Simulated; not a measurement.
Level of theory: DFT PBEsol, scalar-relativistic, plane waves, PAW. Settings: cutoff 420 eV, Γ-centred meshes no coarser than 0.19 Å⁻¹ for metals and 0.3 Å⁻¹ for insulators (2π included), Gaussian smearing.

These are static lattice energies at zero pressure. Only the structures computed here compete, so a lower one can exist. The k mesh leaves about 4 meV/atom of noise in metals. No run is spin-polarised.

15 distinct structures were compared, and only named types are asked about.

(1) Which is lower for Na, the beta-tin or the indium (bct) structure, and by how much?

(2) Which is lower for Na, the hcp or the beta-tin structure, and by how much?

(3) Which is lower for Na, the beta-tin or the omega structure, and by how much?

Results:

(1) The indium (bct) structure, by 74 meV/atom. It takes 36.4 Å³/atom against 37.6.

(2) The hcp structure, by 77 meV/atom. It takes 36.4 Å³/atom against 37.6.

(3) The omega structure, by 65 meV/atom. It takes 36.5 Å³/atom against 37.6.

Timing: 29 of the runs behind this (PBEsol cell relaxation) took 2.8 s to 4.8 min of wall time each (median 37 s), on 1 to 4 threads of various Intel Xeon processors (where recorded). Some hosts were shared, and the program was a development build.
